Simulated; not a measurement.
**What a change of settings does to a run on NaInSe2**

The cell is the one relaxed in the Materials Project (mp-22473), not relaxed further here; entries there can be hypothetical.

First run: DFT, r2SCAN, PAW with the program's default frozen-core files, scalar-relativistic.

Command: `dft run input.yaml --threads 1 --pin off --max-ram 4096MiB --backend cpu --events-out ev --progress --plain --runs-dir out` The run took about 66 s on 1 thread of a shared machine.

```yaml
crystal:
  lattice:
    - [1.9984281123, 1.1537930086, 6.9526914879]
    - [-1.9984281123, 1.1537930086, 6.9526914879]
    - [0.0, -2.3075860172, 6.9526914879]
  atoms:
    - { symbol: Na, position: [0.5, 0.5, 0.5] }
    - { symbol: In, position: [0.0, 0.0, 0.0] }
    - { symbol: Se, position: [0.74074183, 0.74074183, 0.74074183] }
    - { symbol: Se, position: [0.25925817, 0.25925817, 0.25925817] }
kpoints:
  mp_grid: { grid: [7, 7, 7] }
  band_path:
    path:
      - [0.0, 0.0, 0.0]
      - [0.5, 0.5, 0.5]
      - [0.8149739272, 0.1850260728, 0.5]
      - [0.5, -0.1850260728, 0.1850260728]
      - [0.5, 0.0, 0.0]
      - [0.0, 0.0, 0.0]
      - [0.3425130364, -0.3425130364, 0.0]
      - [0.6574869636, 0.0, 0.3425130364]
      - [0.5, 0.0, 0.5]
    npoints: 8
scf:
  occupations: { method: fermi_dirac, width: 0.03 }
hamiltonian:
  xc: r2scan
  pseudopotentials: { kind: paw }
output:
  forces: true
  stress: true
  eigenvalues: true
  efg: { contact_densities: true }
  populations: true
  bader: true
  dos: { projected: true, de: 0.2, e_range: [-14, 8] }
  write_density: true
  write_potential: true
  elf: true
  volumetric_format: npy
```

Result: converged; pressure -0.01 GPa; largest force 0.023 eV/Å; gap on the k mesh 1.64 eV (the mesh can miss the band edges); 6 SCF iterations.

Spin–orbit coupling is left out, though it moves levels of the heavy atoms by tenths of an eV or more.

The input is then changed:

```diff
@@ -9,4 +9,5 @@
     - { symbol: Se, position: [0.74074183, 0.74074183, 0.74074183] }
     - { symbol: Se, position: [0.25925817, 0.25925817, 0.25925817] }
+  symmetry: { detect: false }
 kpoints:
   mp_grid: { grid: [7, 7, 7] }
@@ -24,5 +25,5 @@
     npoints: 8
 scf:
-  occupations: { method: fermi_dirac, width: 0.03 }
+  occupations: { method: tetrahedron }
 hamiltonian:
   xc: r2scan
@@ -34,6 +35,4 @@
   efg: { contact_densities: true }
   populations: true
-  bader: true
-  dos: { projected: true, de: 0.2, e_range: [-14, 8] }
   write_density: true
   write_potential: true
```

Question: Predict the outcome of the changed run.

Answer: It converged; pressure -0.01 GPa; largest force 0.023 eV/Å; gap on the k mesh 1.64 eV (the mesh can miss the band edges); 6 SCF iterations.

The results part of its log:

```
SCF 1 converged in 6 iterations: F = -18060.730394 eV  dr2 = 6.04e-8
  greatest PAW one-centre occupation: 1.000 electrons in one spin orbital (limit 2), on the Na atom at site 0 (counted from 0), in its partial waves of l = 0
NSCF: frozen V_eff on 65 k-points
SCF converged after 6 iterations
Stability not checked: this state was not tested for a lower state beside it, because cold or Methfessel-Paxton smearing, or corrected tetrahedra, fill the levels in a way that the test cannot read (fill_not_monotonic; see scf.lower_state_search)
Free energy (F): -18060.730394 eV
Harris-Foulkes:  -18060.730394 eV  (|F-HF|=1.04e-8)
Internal energy: -18060.730394 eV  (E = F + TS)
E sigma→0 (E₀):  -18060.730394 eV
Fermi energy:    6.588488 eV
--- Per-component energies (eV) ---
  E_band       = -1050.673034
  E_kinetic    = 603.797684
  E_local      = -7433.126063  (includes V_loc(G=0)·N_el)
  E_nonlocal   = -706.107897
  E_hartree    = 3395.746857
  E_xc         = -434.484613
  E_vxc        = -373.161842  (∫ρ·V_xc dr)
  E_paw        = -8304.977902  (= ΣΔE_a)
  E_vpaw       = 44.163327  (= ΣTr[D̂ρ^β])
  E_aug_tail   = -0.000412  (compensation charges beyond the density's cutoff)
  E_vtau       = 22.262028  (kinetic-family band-sum trace: ∫τ·v_τ [+ j·A + Jᵃ·Aᵃ] dr)
  E_ewald      = -5178.987786
  E_core_change = -2.590262  (= ΣΔE_core)
  E_smearing   = -0.000000  (= −TS)
  E_closure    = 0.000000  (closes the sum)
  Σ components = -18060.730394   (vs F -18060.730394, Δ=0.00e0)
--- Forces (eV/Å), atoms counted from 1 ---
  atom   1  Na     0.00000000     0.00000002     0.00000006
  atom   2  In     0.00000005     0.00000015     0.00000015
  atom   3  Se    -0.00000014    -0.00000004    -0.02328185
  atom   4  Se     0.00000015     0.00000002     0.02328173
  max |Σ_I F_I| component: 1.51e-7 eV/Å
--- Stress (GPa, compression-positive) ---
       -0.014075      -0.000000      -0.000000
       -0.000000      -0.014075       0.000000
       -0.000000       0.000000       0.012003
  P = ⅓ Tr σ = -0.0054 GPa (-0.054 kbar)
--- PAW observables at the nuclei: V_zz in 10²¹ V/m², potentials from the cell's mean, atoms counted from 1 ---
  atom   1  Na V_zz =    -0.170903   η = 0.0000   by run symmetry: not_imposed
            electrostatic potential = -980.472394 V   contact ρ = 5892.811626 e/Å³
  atom   2  In V_zz =    +0.653987   η = 0.0000   by run symmetry: not_imposed
            electrostatic potential = -7935.972005 V   contact ρ = 1132236.582429 e/Å³
  atom   3  Se V_zz =    -4.614721   η = 0.0000   by run symmetry: not_imposed
            electrostatic potential = -4710.549103 V   contact ρ = 262654.957797 e/Å³
  atom   4  Se V_zz =    -4.614722   η = 0.0000   by run symmetry: not_imposed
            electrostatic potential = -4710.549108 V   contact ρ = 262654.957800 e/Å³
--- Band table (eV; the first three rows and the last of 172) ---
  k-point 0: bands = ["-46.7570", "-40.4108", "-40.4108", "-40.4108", "-40.4108", "-40.3948", "-40.3948", "-40.3944", "-40.3944", "-40.3860", "-40.3859", "-17.1741", "-17.1677", "-17.1677", "-7.8173", "-7.8173", "-7.7622", "-7.7193", "-7.7193", "-6.5654", "-5.5206", "1.8772", "6.1657", "6.2647", "6.2647", "6.4284", "6.4284", "8.2866", "10.5671", "12.5914", "12.5914", "13.8056", "15.6182"]
  k-point 1: bands = ["-46.7569", "-40.4108", "-40.4108", "-40.4108", "-40.4108", "-40.3948", "-40.3948", "-40.3945", "-40.3945", "-40.3860", "-40.3859", "-17.1734", "-17.1706", "-17.1683", "-7.8833", "-7.8076", "-7.7502", "-7.7286", "-7.7167", "-6.4144", "-5.3598", "1.9753", "4.9747", "5.6424", "5.8240", "6.1283", "6.4961", "9.3406", "11.2294", "12.0347", "13.0432", "14.3117", "14.8593"]
  k-point 2: bands = ["-46.7567", "-40.4108", "-40.4108", "-40.4106", "-40.4106", "-40.3948", "-40.3948", "-40.3946", "-40.3945", "-40.3859", "-40.3858", "-17.1771", "-17.1716", "-17.1698", "-8.0222", "-7.7934", "-7.7495", "-7.7162", "-7.7028", "-6.0026", "-5.0322", "1.9388", "3.6736", "4.4609", "5.2269", "5.9473", "6.3586", "9.3769", "11.4846", "13.1099", "13.6148", "13.7365", "14.4865"]
  k-point 171: bands = ["-46.7566", "-40.4108", "-40.4108", "-40.4105", "-40.4105", "-40.3948", "-40.3948", "-40.3946", "-40.3945", "-40.3858", "-40.3858", "-17.1823", "-17.1709", "-17.1702", "-8.1205", "-7.7895", "-7.7591", "-7.6966", "-7.6837", "-5.5456", "-4.8408", "1.3887", "3.0182", "4.5809", "4.8431", "5.4640", "6.2369", "8.6811", "11.5393", "12.6475", "13.3177", "13.8018", "14.8474"]
--- Löwdin populations: 4 sites ---
  site symbol       q [e]
     0     Na      8.3123
     1     In     12.5028
     2     Se     16.5487
     3     Se     16.5487
  spilling = 0.001619 (of n_electrons = 54.000000)
```
